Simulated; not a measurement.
The elements of this relaxed trial crystal are hidden behind letters.

```
lattice vectors (Å)
   2.6205    1.5130    3.5795
  -2.6205    1.5130    3.5795
   0.0000   -3.0259    3.5795
fractional positions
X 0.5000 0.5000 0.5000
Z 0.0000 0.0000 0.0000
Q 0.5000 0.5000 0.0000
Q 0.0000 0.5000 0.5000
Q 0.5000 0.0000 0.5000
```

Level of theory: DFT PBE, scalar-relativistic, plane waves, PAW. Settings of the last relaxation (5-atom cell): 420 eV, 12×12×12 k points, Gaussian smearing of 0.10 eV, no spin polarisation.

* Space group: R-3m (No. 166)
* Conventional cell: a = 5.241 Å, c = 10.739 Å
* Volume per atom: 17.03 Å³
* Density: 4.52 g/cm³
* Formation energy: −1.72 eV/atom
* Gap on the 12×12×12 mesh of the 5-atom cell: 0 eV (a metal)

Energies are uncorrected and count from the elements' standard states at the same level.

Task: X is a lanthanide, Z is a d-block element of period 4 and Q is a p-block element of period 2. Which elements are they?

Result: X = La, Z = Sc, Q = O, so the formula is LaScO3. Density times volume gives a mean mass of 4.52 × 17.03/1.6605 = 46.4 u per atom, and this set has 46.4 u. La has 6 O at 2.34 Å and 6 Sc at 3.52 Å; Sc has 6 O at 2.62 Å and 6 La at 3.52 Å; around O lie 2 La at 2.34 Å, 4 O at 2.62 Å and 2 Sc at 2.62 Å. Other sets within the hints have nearly the same mass, so mass alone doesn't settle it; this one was computed.

A structure relaxed within its symmetry needn't be a true minimum. Another cell of LaScO3 relaxed alike, in Pm-3m (a Materials Project cell), lies 1.60 eV/atom lower, so this cell isn't the stable form at this level.

Wall-clock times with 5 atoms in the input, where recorded: PBE single point (2 runs), 2.5 to 9.2 s each; PBE cell relaxation (3 runs), 6.5 s to 1.8 min each. They ran on one thread of Intel Xeon 6975P-C (Granite Rapids). Launch command: `dft run input.yaml --threads 1 --pin off --max-ram 2560MiB --backend cpu --events-out ev --progress --plain --runs-dir out`. Each time covers all that its run computed. The hosts were shared, so the times are rough. The program was a development build.
